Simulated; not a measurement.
input.yaml

```yaml
crystal:
  lattice:
    - [3.6971220901, 0.0, 0.0]
    - [0.0, 5.2285202016, 0.0]
    - [0.0, 0.0, 24.2428052253]
  atoms:
    - { symbol: Zr, position: [0.5, 0.5, 0.3093701381] }
    - { symbol: S, position: [0.5, 0.0, 0.3093701381] }
    - { symbol: Zr, position: [0.0, 0.0, 0.3856220828] }
    - { symbol: S, position: [0.0, 0.5, 0.3856220828] }
    - { symbol: Zr, position: [0.5, 0.5, 0.4618740276] }
    - { symbol: S, position: [0.5, 0.0, 0.4618740276] }
    - { symbol: Zr, position: [0.0, 0.0, 0.5381259724] }
    - { symbol: S, position: [0.0, 0.5, 0.5381259724] }
    - { symbol: Zr, position: [0.5, 0.5, 0.6143779172] }
    - { symbol: S, position: [0.5, 0.0, 0.6143779172] }
    - { symbol: Zr, position: [0.0, 0.0, 0.6906298619] }
    - { symbol: S, position: [0.0, 0.5, 0.6906298619] }
basis:
  ecutwfc: 420
kpoints:
  mp_grid: { grid: [9, 7, 1] }
hamiltonian:
  xc: pbe
scf:
  occupations: { method: gaussian, width: 0.5 }
output:
  forces: true
  stress: true
  eigenvalues: true
efield:
  axis: 3
  dipole_correction: true
  ramp_width: 0.04
```

Launched with
```bash
dft run input.yaml --threads 1 --pin off --max-ram 2560MiB --backend cpu --events-out ev --progress --plain --runs-dir out
```

These are results of DFT PBE, scalar-relativistic, plane waves, PAW, not measurements.

Abridged output (iterations and final results):

```
SCF iter   1: F=—  HF=-30530.130895 eV  |F-HF|=—  |Δ(HF+E_count)|=         —  Δρ=4.12e-3  dr2=1.24e0  ethr=1.77e-3  p=0.000 e·Å  D=6.40e-14 V/Å  ΔV_dip= 0.00 eV  dr2_dipole=1.31e-8  V_vac-E_F(+/−)=3.64/3.64 eV  ⟨swp⟩=6.2  Hψ=5943  notcnv=0
efield: sawtooth ramp at fractional position 0.9800 (placed from the atoms, in the widest stretch of the axis that holds none; the zero of the levels goes with the place), width 0.0400; the density the first Hamiltonian is built on has a dipole p = 0.000 e·Å; the dipole correction subtracts the counter field D = 6.40e-14 V/Å, which shifts the + side's vacuum level by  0.00 eV against the − side's; the planar-averaged density in the ramp window peaks in size at 1.7e-5 e/Å³
SCF iter   2: F=—  HF=-30530.089818 eV  |F-HF|=—  |Δ(HF+E_count)|=   4.11e-2  Δρ=1.03e-3  dr2=6.66e-3  ethr=1.15e-3  p= 0.000 e·Å  D=-2.24e-5 V/Å  ΔV_dip=0.00 eV  dr2_dipole=4.25e-7  V_vac-E_F(+/−)=3.59/3.59 eV  ⟨swp⟩=1.0  Hψ=1620  notcnv=0
SCF iter   3: F=—  HF=-30530.090642 eV  |F-HF|=—  |Δ(HF+E_count)|=   8.24e-4  Δρ=3.60e-4  dr2=9.89e-4  ethr=6.17e-6  p= 0.000 e·Å  D=-8.63e-6 V/Å  ΔV_dip=0.00 eV  dr2_dipole=4.12e-7  V_vac-E_F(+/−)=3.61/3.61 eV  ⟨swp⟩=3.0  Hψ=2933  notcnv=0
SCF iter   4: F=—  HF=-30530.090522 eV  |F-HF|=—  |Δ(HF+E_count)|=   1.20e-4  Δρ=8.27e-5  dr2=8.11e-5  ethr=9.15e-7  p=0.000 e·Å  D=4.18e-6 V/Å  ΔV_dip= 0.00 eV  dr2_dipole=1.74e-7  V_vac-E_F(+/−)=3.61/3.61 eV  ⟨swp⟩=2.0  Hψ=2329  notcnv=0
SCF iter   5: F=—  HF=-30530.090713 eV  |F-HF|=—  |Δ(HF+E_count)|=   1.91e-4  Δρ=3.03e-5  dr2=6.92e-6  ethr=7.51e-8  p=0.000 e·Å  D=2.63e-6 V/Å  ΔV_dip= 0.00 eV  dr2_dipole=3.24e-9  V_vac-E_F(+/−)=3.61/3.61 eV  ⟨swp⟩=2.7  Hψ=2703  notcnv=0
SCF iter   6: F=—  HF=-30530.090716 eV  |F-HF|=—  |Δ(HF+E_count)|=   3.10e-6  Δρ=1.08e-5  dr2=1.98e-6  ethr=6.41e-9  p=0.000 e·Å  D=4.28e-6 V/Å  ΔV_dip= 0.00 eV  dr2_dipole=1.32e-10  V_vac-E_F(+/−)=3.61/3.61 eV  ⟨swp⟩=2.4  Hψ=2440  notcnv=0
SCF iter   7: F=—  HF=-30530.090716 eV  |F-HF|=—  |Δ(HF+E_count)|=   1.27e-7  Δρ=4.42e-6  dr2=2.21e-7  ethr=1.83e-9  p=0.000 e·Å  D=1.78e-6 V/Å  ΔV_dip= 0.00 eV  dr2_dipole=1.20e-12  V_vac-E_F(+/−)=3.62/3.62 eV  ⟨swp⟩=2.4  Hψ=2479  notcnv=0
SCF iter   8: F=-30530.090716 eV  HF=-30530.090716 eV  |F-HF|=4.10e-9  |Δ(HF+E_count)|=   1.65e-8  Δρ=1.57e-6  dr2=2.57e-8  ethr=9.26e-11  p=0.000 e·Å  D=7.55e-7 V/Å  ΔV_dip= 0.00 eV  dr2_dipole=1.72e-10  V_vac-E_F(+/−)=3.62/3.62 eV  ⟨swp⟩=9.8  Hψ=6073  notcnv=0
SCF 1 converged in 8 iterations: F = -30530.090716 eV  dr2 = 2.57e-8
SCF converged after 8 iterations
Free energy (F): -30530.090716 eV
Harris-Foulkes:  -30530.090716 eV  (|F-HF|=4.10e-9)
Internal energy: -30528.830449 eV  (E = F + TS)
E sigma→0 (E₀):  -30529.460582 eV
Entropy (-TS):   -1.260268 eV (-105.022 meV/atom)
Fermi energy:    4.776230 eV
Dipole field:    D = -0.000011 V/Å  (p = -0.000028 e·Å, saw-weighted, corrected)
Work function:   Φ+ = 3.6173 eV   Φ− = 3.6171 eV
Levels:          The Fermi level and band energies are counted from a zero that moves with the ramp; work functions are not
--- Per-component energies (eV) ---
  E_band       = -1468.845336
  E_kinetic    = 2654.146856
  E_local      = -69677.722278  (includes V_loc(G=0)·N_el)
  E_nonlocal   = 647.743016
  E_hartree    = 33548.753955
  E_xc         = -1558.589702
  E_vxc        = -1678.937672  (∫ρ·V_xc dr)
  E_paw        = -21326.303834  (= ΣΔE_a)
  E_vpaw       = -511.620159  (= ΣTr[D̂ρ^β])
  E_aug_tail   = 0.000162  (compensation charges beyond the density's cutoff)
  E_efield     = 0.000000  (sawtooth field / dipole correction)
  E_vefield    = 0.000000  (∫n·V_field dr)
  E_ewald      = 25183.141377
  E_smearing   = -1.260268  (= −TS)
--- Forces (eV/Å), atoms counted from 1 ---
  atom   1  Zr     0.00000000     0.00000000     1.89916017
  atom   2  S      0.00000000     0.00000000    -1.03048145
  atom   3  Zr     0.00000000     0.00000000    -0.12509820
  atom   4  S      0.00000000     0.00000000    -0.81855770
  atom   5  Zr     0.00000000     0.00000000    -0.00578699
  atom   6  S      0.00000000     0.00000000     0.16193593
  atom   7  Zr     0.00000000     0.00000000     0.00578994
  atom   8  S      0.00000000     0.00000000    -0.16193569
  atom   9  Zr     0.00000000     0.00000000     0.12509506
  atom  10  S      0.00000000     0.00000000     0.81854780
  atom  11  Zr     0.00000000     0.00000000    -1.89914497
  atom  12  S      0.00000000     0.00000000     1.03048429
--- Stress (GPa, compression-positive) ---
       -1.305330       0.000000       0.000000
        0.000000      -2.378781       0.000000
        0.000000       0.000000      -1.054611
  P = ⅓ Tr σ = -1.5796 GPa (-15.796 kbar)
--- Band table (eV; the first three rows and the last of 20) ---
  k-point 0: bands = ["-45.2135", "-45.2134", "-45.1844", "-45.1659", "-45.0530", "-45.0524", "-23.4019", "-23.4016", "-23.3799", "-23.3322", "-23.3074", "-23.3052", "-23.2989", "-23.2496", "-23.2480", "-23.1917", "-23.1603", "-23.1306", "-23.1199", "-23.1198", "-23.1177", "-23.1165", "-23.0632", "-23.0613", "-10.8859", "-10.3414", "-10.1019", "-9.9445", "-9.0105", "-8.9679", "-2.0295", "-1.9309", "-1.4067", "-1.1094", "-0.8404", "-0.7804", "-0.7318", "-0.5746", "-0.5316", "-0.0945", "0.1733", "0.1910", "0.8882", "0.9007", "0.9869", "1.3436", "1.5255", "1.8251", "2.3181", "3.4518", "3.6488", "3.7905", "4.1314", "4.1997", "4.2563", "4.3511", "4.7609", "4.8465", "4.9528", "4.9621", "5.0262", " ...
  k-point 1: bands = ["-45.2134", "-45.2133", "-45.1833", "-45.1667", "-45.0531", "-45.0526", "-23.4206", "-23.4059", "-23.3931", "-23.3252", "-23.3245", "-23.3063", "-23.2747", "-23.2487", "-23.2457", "-23.1930", "-23.1474", "-23.1384", "-23.1229", "-23.1184", "-23.1180", "-23.1092", "-23.0661", "-23.0642", "-10.8022", "-10.2718", "-10.0762", "-9.8976", "-8.9571", "-8.9151", "-2.1922", "-2.1142", "-1.5673", "-1.2697", "-0.8386", "-0.8105", "-0.7682", "-0.7601", "-0.5397", "-0.1188", "-0.0514", "0.1268", "0.5366", "0.6931", "0.8789", "0.9035", "1.4658", "1.6963", "2.3354", "3.4190", "3.9458", "3.9608", "4.0787", "4.2969", "4.4553", "4.6336", "4.6629", "4.8447", "5.0260", "5.1699", "5.2228",  ...
  k-point 2: bands = ["-45.2131", "-45.2130", "-45.1805", "-45.1689", "-45.0535", "-45.0531", "-23.4488", "-23.4351", "-23.3949", "-23.3355", "-23.3239", "-23.3180", "-23.2571", "-23.2352", "-23.2348", "-23.1978", "-23.1475", "-23.1382", "-23.1163", "-23.1136", "-23.1128", "-23.1040", "-23.0736", "-23.0718", "-10.5847", "-10.1298", "-10.0064", "-9.7993", "-8.8303", "-8.7942", "-2.5429", "-2.4981", "-1.8916", "-1.6180", "-1.0574", "-0.9415", "-0.8751", "-0.8480", "-0.7529", "-0.5854", "-0.1657", "-0.1032", "-0.0423", "-0.0117", "0.7569", "0.7684", "1.3524", "1.4757", "2.4384", "3.2757", "4.0238", "4.4559", "4.6124", "4.6249", "4.6758", "4.8436", "5.0157", "5.0213", "5.3239", "5.4663", "5.5951 ...
  k-point 19: bands = ["-45.2052", "-45.2052", "-45.1661", "-45.1653", "-45.0450", "-45.0450", "-23.4672", "-23.4634", "-23.3724", "-23.3597", "-23.3568", "-23.3396", "-23.2919", "-23.2919", "-23.2730", "-23.2596", "-23.2547", "-23.2461", "-23.1690", "-23.1676", "-23.1229", "-23.1218", "-23.1121", "-23.1113", "-9.8647", "-9.8582", "-9.6855", "-9.6569", "-8.4893", "-8.4885", "-2.8833", "-2.8402", "-2.0849", "-2.0842", "-1.4050", "-1.3281", "-1.1399", "-1.1322", "-1.0965", "-1.0842", "-1.0374", "-0.9463", "-0.3895", "-0.3664", "-0.1085", "-0.1032", "0.5163", "0.5185", "4.3476", "4.4475", "4.6864", "4.9358", "5.2350", "5.3432", "5.5853", "5.6530", "5.8875", "5.9838", "6.0814", "6.0834", "6.2137 ...
```

Self-consistency was reached.

The run took 18 s on 1 thread of AMD EPYC 9R45 (Zen 5) (shared host), peak memory 0.9 GiB.